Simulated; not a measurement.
# CaZn$_{2}$P$_{2}$ squeezed and stretched

A database entry relaxed whole under r2SCAN (P-3m1):

```xyz
5
Lattice="4.0149 0.0000 0.0000 -2.0075 3.4770 0.0000 0.0000 0.0000 6.8114" Properties=species:S:1:pos:R:3 pbc="T T T"
Ca    0.0000    0.0000    0.0000
Zn    0.0000    2.3180    4.3113
Zn    2.0075    1.1590    2.5002
P     0.0000    2.3180    1.7942
P     2.0075    1.1590    5.0172
```

The cell was scaled uniformly, its shape held, and the atoms relaxed at each volume with plane-wave PAW DFT (r2SCAN, 500 eV, 12×12×4 Γ-centred mesh, fermi-dirac occupations of width 0.020 eV; no spin, no spin-orbit coupling). One row is withheld.

```json
{"volume (Å³/atom)": "17.877", "energy over the lowest (meV/atom)": "17.6", "pressure (GPa)": "5.22", "gap over mesh and path (eV)": "1.055"}
{"volume (Å³/atom)": "18.257", "energy over the lowest (meV/atom)": "7.5", "pressure (GPa)": "3.29", "gap over mesh and path (eV)": "1.077"}
{"volume (Å³/atom)": "18.637", "energy over the lowest (meV/atom)": "1.8", "pressure (GPa)": "1.55", "gap over mesh and path (eV)": "1.096"}
{"volume (Å³/atom)": "19.018", "energy over the lowest (meV/atom)": "0.0", "pressure (GPa)": "-0.02", "gap over mesh and path (eV)": "1.115"}
{"volume (Å³/atom)": "19.398", "energy over the lowest (meV/atom)": "?", "pressure (GPa)": "?", "gap over mesh and path (eV)": "?"}
{"volume (Å³/atom)": "19.778", "energy over the lowest (meV/atom)": "6.7", "pressure (GPa)": "-2.72", "gap over mesh and path (eV)": "1.147"}
{"volume (Å³/atom)": "20.159", "energy over the lowest (meV/atom)": "14.6", "pressure (GPa)": "-3.87", "gap over mesh and path (eV)": "1.161"}
```

**Question.** Fit the pressures of the other rows to the third-order Birch-Murnaghan form.

**Answer.** With f = [(V₀/V)^(2/3) − 1]/2 and P = 3B₀f(1 + 2f)^(5/2)[1 + 3(B₀′ − 4)f/2], least squares gives V₀ = 19.01 Å³ an atom, B₀ = 74.6 GPa and B₀′ = 4.1; the rows miss the fit by less than 0.01 GPa. The slope of the energies differs from these pressures by less than 0.05 GPa.

**Question.** How does the gap move with volume?

**Answer.** A parabola in ln(V/V₀) through the other rows has the slope dE_g/d ln V = +0.9 eV at V₀, so by B₀ the gap moves by -12 meV a GPa at this fixed shape: it narrows under pressure.

**Question.** What does the withheld row hold?

**Answer.** The fit gives -1.44 GPa at 19.398 Å³; the run gave -1.44 GPa and 1.8 meV an atom. Its gap is 1.132 eV, against 1.132 eV from the parabola.

Caveats: the shape of the cell was held, so B₀ is an upper bound where the axes differ in stiffness; 0 K, fixed nuclei; the symmetry was kept, and this need not be the phase that is stable at 0 K; one mesh for all volumes; r2SCAN gaps lie as a rule under measured ones; the slope of the gap can be off by tens of per cent, more where shallow d levels or spin-orbit coupling act on the edges; pressure is positive in compression.

Cost: 8 timed runs behind this (inputs of 5 atoms) took 24 to 51 s of wall time each (median 45 s), on 2 threads of Arm Neoverse V2. Launch command: `dft run input.yaml --threads 2 --pin off --max-ram 5632MiB --backend cpu --events-out ev --progress --plain --runs-dir out`. The hosts were shared with other jobs. The program was a development build.
